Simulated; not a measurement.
## CuCl2: the effect of functional

Crystal: CuCl2.

```xyz
3
Lattice="4.5801 0.0000 0.0000 0.0000 4.5801 0.0000 0.0000 0.0000 4.3745" Properties=species:S:1:pos:R:3 pbc="T T T"
Cu    0.0000    0.0000    0.0000
Cl    0.0000    2.2901    0.0000
Cl    2.2901    0.0000    0.0000
```

Measurements of this composition are mostly on another form, of space group No. 12.

The cell isn't the ideal one: volume scaled by 1.04.

Alike in all runs:

| Item | Value |
| --- | --- |
| Program | unnamed code |
| Task | single point |
| Potentials or basis | all-electron LAPW, scalar-relativistic |
| Basis error allowed | 0.002 eV/atom |
| k mesh | 6 × 6 × 6 |
| Occupations | fermi-dirac, width 0.05 eV |
| Spin | no spin polarisation |

```csv
functional,cutoff,pressure (GPa)
LDA,277 eV (chosen from the basis error),?
PBEsol,276 eV (chosen from the basis error),-2.7
r2SCAN,276 eV (chosen from the basis error),-2.1
```

Problem. What does the run with functional LDA give?

Solution. Pressure -4.3 GPa.

Caveats: an odd number of electrons without spin polarisation forces a metal; a magnetic or distorted state may lie lower; the run has no spin polarisation; this functional lacks dispersion, which binds the layers, so the pressure and a relaxed spacing across them are unreliable (some runs).

Wall-clock times with 3 atoms in the input: PBEsol single point, 26 s; LDA single point, 28 s; r2SCAN single point, 34 s. They ran on 2 threads of Intel Xeon at 2.5 GHz (Skylake/Cascade Lake). Launch command: `dft run input.yaml --threads 2 --pin off --max-ram 6144MiB --backend cpu --events-out ev --progress --plain --runs-dir out`. This isn't a like-for-like benchmark. The hosts were shared, and the program was a development build.
